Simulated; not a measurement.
**Se: the effect of functional**

The system is Se.

```
CELL_PARAMETERS angstrom
4.42366 0.00000 0.00000
-2.21183 3.83100 0.00000
0.00000 0.00000 5.01879
ATOMIC_POSITIONS crystal
Se 0.77460 0.77460 0.00000
Se 0.00000 0.22540 0.66667
Se 0.22540 0.00000 0.33333
```

The cell isn't the ideal one: volume scaled by 1.04.

Alike in all runs:

| Quantity | Value |
| --- | --- |
| Program | unnamed code |
| Task | single point |
| Potentials or basis | all-electron LAPW, scalar-relativistic |
| Cutoff | 288 eV (chosen from the basis error) |
| Basis error allowed | 0.002 eV/atom |
| k mesh | 7 × 7 × 6 |
| Occupations | fermi-dirac, width 0.05 eV |
| Spin | no spin polarisation |

```tsv
functional	gap on the mesh (eV)	pressure (GPa)	largest force (eV/Å)
LDA	1.11	-3.2	0.17
PBEsol	?	?	?
r2SCAN	1.42	-0.8	0.32
```

Q: What does the run with functional PBEsol give?

A: gap on the mesh 1.15 eV; pressure -1.9 GPa; largest force 0.11 eV/Å.

Caveats: an odd mesh through Γ misses points on the zone boundary, where band edges often lie.

Wall-clock times with 3 atoms in the input: LDA single point, 28 s; PBEsol single point, 31 s; r2SCAN single point, 34 s. They ran on 2 threads of Arm Neoverse V2. This isn't a like-for-like benchmark. The hosts were shared with other jobs. The program was a development build.
